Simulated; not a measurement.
## SnSb (R-3m): electronic heat capacity and spin susceptibility from the density of states

These are results of DFT PBE, scalar-relativistic, plane waves, PAW, not measurements.

Settings: cutoff 420 eV, Γ-centred mesh 12×12×12 on the computed 2-atom cell, Gaussian smearing of 0.10 eV; no spin polarisation.

Relaxed cell: R-3m, a = 4.371 Å, b = 4.371 Å, c = 10.739 Å, α = 90.00°, β = 90.00°, γ = 120.00°, 2 atoms in the primitive cell. Whether it is the stable form of this composition wasn't checked.

The density of states at the Fermi level is 0.893 states/eV in the cell of 2 atoms (1 formula unit; both spins, tetrahedra on a 18×18×18 mesh).

**Question.** What Sommerfeld coefficient and Pauli susceptibility does this give?

**Answer.** Per formula unit N(E_F) = 0.893 states/eV. γ = (π²/3) k_B² N(E_F) N_A = 2.357 mJ/(mol K²) per state/eV, so γ = 2.1 mJ/(mol K²), a mole of formula units. χ_P = μ_B² N(E_F) N_A = 3.23×10⁻⁵ emu/mol per state/eV gives 2.9×10⁻⁵ emu/mol. This is the bare band result: a measured γ of the same phase is as a rule larger by a factor 1 + λ from phonons and spin fluctuations, the spin part of χ is larger by the Stoner factor, and a measured χ also holds orbital and core terms. N(E_F) at one energy is sensitive to the mesh where the density of states has sharp peaks.

Spin-orbit coupling is left out, which matters for the bands of heavy elements.

Cost: a run of the PBE single point behind this (2 atoms in its input) took 45 s (wall time) on one thread of Arm Neoverse V1, with a peak memory of 0.65 GiB. Command: `dft run input.yaml --threads 1 --pin off --max-ram 2560MiB --backend cpu --events-out ev --progress --plain --runs-dir out`. The host was shared, and the program was a development build.
